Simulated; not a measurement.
# Relaxing Zr2Ni

Level of theory: DFT PBEsol, scalar-relativistic, plane waves, PAW. Run with 420 eV cutoff, 6×6×8 k-mesh, Gaussian smearing of 0.10 eV, no spin polarisation.

What was changed: biaxial strain in the a-b plane, c and atoms relaxed: -1.0 %.

Command:

```bash
dft run input.yaml --threads 1 --pin off --max-ram 2560MiB --backend cpu --events-out ev --progress --plain --runs-dir out
```

Input:

```yaml
crystal:
  lattice:
    - [6.3570711428, 0.0, 0.0]
    - [0.0, 6.3570711428, 0.0]
    - [0.0, 0.0, 5.1783366097]
  atoms:
    - { symbol: Zr, position: [0.163108072, 0.663108072, 0.0] }
    - { symbol: Zr, position: [0.836891928, 0.663108072, 0.5] }
    - { symbol: Zr, position: [0.836891928, 0.336891928, 0.0] }
    - { symbol: Zr, position: [0.163108072, 0.336891928, 0.5] }
    - { symbol: Zr, position: [0.663108072, 0.163108072, 0.5] }
    - { symbol: Zr, position: [0.336891928, 0.163108072, 0.0] }
    - { symbol: Zr, position: [0.336891928, 0.836891928, 0.5] }
    - { symbol: Zr, position: [0.663108072, 0.836891928, 0.0] }
    - { symbol: Ni, position: [0.0, 0.0, 0.25] }
    - { symbol: Ni, position: [0.0, 0.0, 0.75] }
    - { symbol: Ni, position: [0.5, 0.5, 0.75] }
    - { symbol: Ni, position: [0.5, 0.5, 0.25] }
basis:
  ecutwfc: 420
kpoints:
  mp_grid: { grid: [6, 6, 8] }
hamiltonian:
  xc: pbesol
scf:
  occupations: { method: gaussian, width: 0.1 }
output:
  forces: true
  stress: true
  eigenvalues: true
  write_density: true
  write_potential: true
  elf: true
  volumetric_format: npy
relax:
  adjacent_minimum: "off"
  f_tol: 0.008
  max_steps: 40
  cell: { stress_tol: 0.015, fix: [a, b, gamma] }
```

F is the free energy. Steps run on the plane waves of an earlier cell, but the last one, and at times one on the way, on a freshly chosen basis, so a repeated geometry can differ a little in energy. The held parts of the cell keep their stress, so P needn't end at zero.

Steps:

| step | F − F(1) (eV) | largest force component (eV/Å) | V (Å³/atom) | P (GPa) |
| --- | --- | --- | --- | --- |
| 1 | 0.0000 | 0.001 | 17.439 | 2.01 |
| 2 | -0.0021 | 0.012 | 17.546 | 1.26 |
| 3 | -0.0022 | 0.016 | 17.527 | 1.35 |
| 4 | -0.0024 | 0.000 | 17.522 | 1.41 |
| 5 | -0.0026 | 0.000 | 17.522 | 1.41 |

Relaxed structure:

```cif
data_structure
_symmetry_space_group_name_H-M 'P 1'
_symmetry_Int_Tables_number 1
_cell_length_a 6.3571
_cell_length_b 6.3571
_cell_length_c 5.2031
_cell_angle_alpha 90.000
_cell_angle_beta 90.000
_cell_angle_gamma 90.000
_cell_volume 210.27
loop_
_atom_site_label
_atom_site_type_symbol
_atom_site_fract_x
_atom_site_fract_y
_atom_site_fract_z
_atom_site_occupancy
Zr1 Zr 0.16334 0.66334 0.00000 1
Zr2 Zr 0.83666 0.66334 0.50000 1
Zr3 Zr 0.83666 0.33666 0.00000 1
Zr4 Zr 0.16334 0.33666 0.50000 1
Zr5 Zr 0.66334 0.16334 0.50000 1
Zr6 Zr 0.33666 0.16334 0.00000 1
Zr7 Zr 0.33666 0.83666 0.50000 1
Zr8 Zr 0.66334 0.83666 0.00000 1
Ni1 Ni 0.00000 0.00000 0.25000 1
Ni2 Ni 0.00000 0.00000 0.75000 1
Ni3 Ni 0.50000 0.50000 0.75000 1
Ni4 Ni 0.50000 0.50000 0.25000 1
```

It takes space group I4/mcm (No. 140, tetragonal). The conventional cell has a = 6.357 Å, b = 6.357 Å, c = 5.203 Å, α = 90.00°, β = 90.00°, γ = 90.00°. Around Zr (site symmetry m2m) lie 4 Ni at 2.71 Å and 3 Zr at 2.94 to 3.03 Å. Ni (site symmetry 422) is surrounded by 2 Ni at 2.60 Å and 8 Zr at 2.71 Å.

The run converged. Time: 6.7 min on 1 thread of Arm Neoverse V2, on a shared host, peak memory 1 GiB.